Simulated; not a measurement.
**HgF₂: XPS core lines**

Cell: an entry of the Crystallography Open Database (COD), ions relaxed with PBE at fixed cell, repeated to a supercell; a hole's nearest image is 7.8 Å away.

Space group Fm-3m (No. 225); a = 5.5400 Å.

| site | Wyckoff | site symmetry | x | y | z |
| --- | --- | --- | --- | --- | --- |
| Hg1 | 4a | m-3m | 0.0000 | 0.0000 | 0.0000 |
| F9 | 8c | -43m | 0.2500 | 0.2500 | 0.2500 |

One atom of each set is listed; the run and its k-mesh use a cell of 24 atoms with edges of 7.83, 7.83, 7.83 Å.

Method: Kohn–Sham DFT, PBE, plane waves and PAW, scalar-relativistic, 420 eV cutoff, Γ-centred 3×3×3 k-points, fixed occupations.

Each value is a total-energy difference between the cell with one core hole and the ground state (ΔSCF), counted from the top of the valence band. The cell with the hole is spin-polarised, as the shell with the hole is left with one unpaired spin. The periodic images are corrected with the calculated ε∞ = 3.78.

**Question.** Give the Hg 4f, F 1s lines of each distinct site.

**Answer.** 

| line | atom | first shell | E_B (eV) | j = l + ½ / j = l − ½ (eV) |
| --- | --- | --- | --- | --- |
| Hg 4f | 1 | 8 F at 2.40 Å | 98.2 | 96.5 / 100.5 |
| F 1s | 9 | 4 Hg at 2.40 Å | 679.9 | – |

For p, d and f shells E_B is the weighted mean of the two lines, whose splitting comes from the free atom's Dirac orbitals.

The program doubts some values: the cell is too small to check the potential alignment. Absolute PBE values can be off by an eV or more, and the 3d and 4f lines of heavy atoms by several eV. Multiplets, satellites and widths aren't calculated.

The cell isn't at the calculated equilibrium (pressure 6 GPa in the ground-state run).

Of two timed runs behind this (inputs of 3 to 24 atoms), the shorter took 3.1 s of wall time and the longer 2.7 min, on one thread of Arm Neoverse V1. Launch command: `dft run input.yaml --threads 1 --pin off --max-ram 3072MiB --backend cpu --events-out ev --progress --plain --runs-dir out`. The hosts were shared, and the program was a development build.
